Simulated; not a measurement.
# Response of GaP to small distortions

```
CELL_PARAMETERS angstrom
0.00000 2.72525 2.72525
2.72525 0.00000 2.72525
2.72525 2.72525 0.00000
ATOMIC_POSITIONS crystal
Ga 0.00000 0.00000 0.00000
P 0.75000 0.75000 0.75000
```

Atom numbers follow the list: Ga1, P2.

The conventional cell has a = 5.451 Å, b = 5.451 Å, c = 5.451 Å, α = 90.00°, β = 90.00°, γ = 90.00°. Ga (atom 1) has 4 P at 2.36 Å as nearest neighbours. P (atom 2) has 4 Ga at 2.36 Å as nearest neighbours.

The cell is COD entry 9008846, as deposited and not checked against the literature; nothing was relaxed.

Method: DFT, PBE, all-electron PAW with datasets made for the crystal, scalar-relativistic.

Settings: a Γ-centred 10×10×10 k mesh, Fermi–Dirac smearing of 0.05 eV, cutoff 240 eV (chosen by the program for this cell), no spin polarisation.

The unchanged cell is at 2.48 GPa.

Semilocal functionals give too small gaps.

x, y and z are the Cartesian axes of the cell as listed; fractional coordinates follow a strain, and an engineering shear is twice the off-diagonal strain component.

Vzz stands for the principal value of largest size of the field-gradient tensor, whatever its axis.

(1) One change gave: energy change +17 meV/atom; stress change (xx, yy, zz, yz, xz, xy) 0.35, 0.35, 0.35, 2.94, 2.94, 2.94 GPa, compression positive; change of the force on P2 (-0.283, -0.283, -0.283) eV/Å; Vzz in 10²¹ V/m²: Ga1 0 → -2.70 (η = 0.00), P2 0 → -1.11 (η = 0.00); gap on the k mesh 1.61 → 1.25 eV. Which change was it?
A. equal xy, yz and zx engineering shear strains of -1 %
B. equal xy, yz and zx engineering shear strains of -2 %
C. equal xy, yz and zx engineering shear strains of +2 %
D. equal xy, yz and zx engineering shear strains of -3 %
E. equal xy, yz and zx engineering shear strains of +3 %
F. equal xy, yz and zx engineering shear strains of +1 %

## Answers

(1) D. For equal xy, yz and zx engineering shear strains of -1 %: energy change +2 meV/atom; stress change (xx, yy, zz, yz, xz, xy) 0.04, 0.04, 0.04, 0.93, 0.93, 0.93 GPa, compression positive; change of the force on Ga1 (0.084, 0.084, 0.084) eV/Å; Vzz in 10²¹ V/m²: Ga1 0 → -0.90 (η = 0.00), P2 0 → -0.36 (η = 0.00); gap on the k mesh 1.61 → 1.52 eV. For equal xy, yz and zx engineering shear strains of +2 %: energy change +7 meV/atom; stress change (xx, yy, zz, yz, xz, xy) 0.15, 0.15, 0.15, -1.75, -1.75, -1.75 GPa, compression positive; change of the force on Ga1 (-0.139, -0.139, -0.139) eV/Å; Vzz in 10²¹ V/m²: Ga1 0 → 1.78 (η = 0.00), P2 0 → 0.72 (η = 0.00); gap on the k mesh 1.61 → 1.56 eV. For equal xy, yz and zx engineering shear strains of -2 %: energy change +7 meV/atom; stress change (xx, yy, zz, yz, xz, xy) 0.15, 0.15, 0.15, 1.91, 1.91, 1.91 GPa, compression positive; change of the force on Ga1 (0.178, 0.178, 0.178) eV/Å; Vzz in 10²¹ V/m²: Ga1 0 → -1.79 (η = 0.00), P2 0 → -0.73 (η = 0.00); gap on the k mesh 1.61 → 1.38 eV. For equal xy, yz and zx engineering shear strains of +1 %: energy change +2 meV/atom; stress change (xx, yy, zz, yz, xz, xy) 0.04, 0.04, 0.04, -0.89, -0.89, -0.89 GPa, compression positive; change of the force on Ga1 (-0.074, -0.074, -0.074) eV/Å; Vzz in 10²¹ V/m²: Ga1 0 → 0.89 (η = 0.00), P2 0 → 0.36 (η = 0.00); gap on the k mesh 1.61 → 1.59 eV. For equal xy, yz and zx engineering shear strains of +3 %: energy change +15 meV/atom; stress change (xx, yy, zz, yz, xz, xy) 0.32, 0.32, 0.32, -2.58, -2.58, -2.58 GPa, compression positive; change of the force on Ga1 (-0.197, -0.197, -0.197) eV/Å; Vzz in 10²¹ V/m²: Ga1 0 → 2.66 (η = 0.00), P2 0 → 1.07 (η = 0.00); gap on the k mesh 1.61 → 1.49 eV.

Cost: 7 timed runs behind this (inputs of 2 atoms) took 9 to 13 s of wall time each (median 12 s), on one thread of Intel Xeon Platinum 8488C (Sapphire Rapids). Launch command: `dft run input.yaml --threads 1 --pin off --max-ram 3072MiB --backend cpu --events-out ev --progress --plain --runs-dir out`. The hosts were shared, and the program was a development build.
